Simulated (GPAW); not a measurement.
TiSe:

```xyz
4
Lattice="3.5590 0.0000 0.0000 -1.7795 3.0822 0.0000 0.0000 0.0000 6.2200" Properties=species:S:1:pos:R:3 pbc="T T T"
Se    1.7795    1.0274    4.6650
Se    0.0000    2.0548    1.5550
Ti    0.0000    0.0000    3.1100
Ti    0.0000    0.0000    0.0000
```

- Program: GPAW 26.7.0
- Task: relaxation of cell and atoms
- Functional: PBEsol
- Potentials or basis: PAW data sets generated in the run's folder for this functional
- Cutoff: 600 eV
- Basis: pw
- k mesh: 6 × 6 × 3
- Occupations: fermi-dirac, width 0.05 eV
- Spin: no spin polarisation

At the start: pressure -0.8 GPa; volume 17.06 Å³/atom.

Q: How do energy, volume and symmetry change on relaxing?

A: Over 8 steps the energy falls by 61.8 meV/atom and the volume is 16.50 Å³/atom (-3.3 %); space group P6_3/mmc (No. 194, to 0.05 Å).

The path:
```csv
step,energy change (eV),largest force (eV/Å),pressure (GPa),volume (Å³)
1,0.0000,0.0000,-0.78,68.23
2,-0.0080,0.0000,-0.75,68.17
3,-0.2116,0.0000,-0.16,66.69
4,-0.2147,0.0000,0.77,65.28
5,-0.2465,0.0000,0.17,66.03
6,-0.2469,0.0000,0.19,65.96
7,-0.2470,0.0000,0.17,65.97
8,-0.2471,0.0000,0.10,66.00
```

Final structure:
```cif
data_structure
_symmetry_space_group_name_H-M 'P 1'
_symmetry_Int_Tables_number 1
_cell_length_a 3.3632
_cell_length_b 3.3632
_cell_length_c 6.7374
_cell_angle_alpha 90.000
_cell_angle_beta 90.000
_cell_angle_gamma 120.000
_cell_volume 66.00
loop_
_atom_site_label
_atom_site_type_symbol
_atom_site_fract_x
_atom_site_fract_y
_atom_site_fract_z
_atom_site_occupancy
Se1 Se 0.66667 0.33333 0.75000 1
Se2 Se 0.33333 0.66667 0.25000 1
Ti1 Ti 0.00000 0.00000 0.50000 1
Ti2 Ti 0.00000 0.00000 0.00000 1
```

Caveat: the real-space grid changes only in steps as the cell moves.

Run time: the PBEsol cell relaxation behind this (4 atoms in its input) took 2.7 min (wall time) on one thread of Arm Neoverse V2. The host was shared with other jobs, which can slow a run.
